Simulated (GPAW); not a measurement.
Wanted: an ASE script for a GPAW 26.7.0 run.

- Task: relaxation of cell and atoms
- Functional: revTPSS
- Potentials or basis: GPAW PAW data sets (gpaw-data 1.2.1)
- Cutoff: 600 eV
- Basis: pw
- k mesh: 6 × 6 × 6
- Occupations: fermi-dirac, width 0.05 eV
- Spin: no spin polarisation
- Target pressure: 2 GPa
- Eigensolver: davidson
- Maxiter: 150
- Optimizer: BFGS
- Fmax: 0.02 eV/Å
- Max steps: 40
- Target pressure: 2 GPa
- Convergence: density=1e-06 energy=1e-06 eigenstates=1e-10

The structure of As lies in POSCAR:

```
As
1.0
    1.8807968987      1.0858785957      3.5140619945
   -1.8807968987      1.0858785957      3.5140619945
    0.0000000000     -2.1717571915      3.5140619945
As
2
Direct
    0.2260000000      0.2260000000      0.2260000000
    0.7740000000      0.7740000000      0.7740000000
```

These files were run (other wordings do the same):

run.py

```python
from ase.filters import FrechetCellFilter
from ase.io import read, write
from ase.optimize import BFGS
from ase.units import GPa
from gpaw import GPAW, PW

atoms = read('POSCAR')

calc = GPAW(mode=PW(600),
            xc='MGGA_X_REVTPSS+MGGA_C_REVTPSS',
            kpts={'size': (6, 6, 6), 'gamma': True},
            occupations={'name': 'fermi-dirac', 'width': 0.05},
            nbands=13,
            convergence={'density': 1e-06, 'energy': 1e-06, 'eigenstates': 1e-10},
            eigensolver='davidson',
            maxiter=150,
            txt='gpaw.txt')
atoms.calc = calc
opt = BFGS(FrechetCellFilter(atoms, scalar_pressure=2 * GPa), trajectory='relax.traj', logfile='-')
done = opt.run(fmax=0.02, steps=40)
calc.write('gs.gpw')
write('result.traj', atoms)
print('Converged:', done)
print('Cell:', atoms.cell.cellpar().round(4))
print('Volume:', round(atoms.get_volume(), 4))
print(atoms.get_scaled_positions().round(5))
```

Potentials or basis: GPAW PAW data sets (gpaw-data 1.2.1), pw.

Launch:

```bash
$ OMP_NUM_THREADS=1 python run.py
```

Results of the run:

| Item | Value |
| --- | --- |
| Relaxed volume | 20.72 Å³/atom |
| Relaxed cell | a = 4.019 Å, b = 4.019 Å, c = 4.019 Å, α = 55.81°, β = 55.81°, γ = 55.81° |
| Space group after relaxing (to 0.05 Å) | R-3m (No. 166) |
| Energy change on relaxing (the enthalpy is what falls) | +2.1 meV/atom |
| Ionic steps | 10 |
| Pressure after relaxing | 2.1 GPa |
| Largest force after relaxing | 0.019 eV/Å |
| Band gap on the k mesh | none (metal or under the smearing width) |

Caveat: the real-space grid changes only in steps as the cell moves; the PAW data sets were made with another functional, which shifts forces and pressure a little.

It took 22 min on 1 thread of Arm Neoverse V1, with other jobs on the host, peak memory 0.47 GiB.
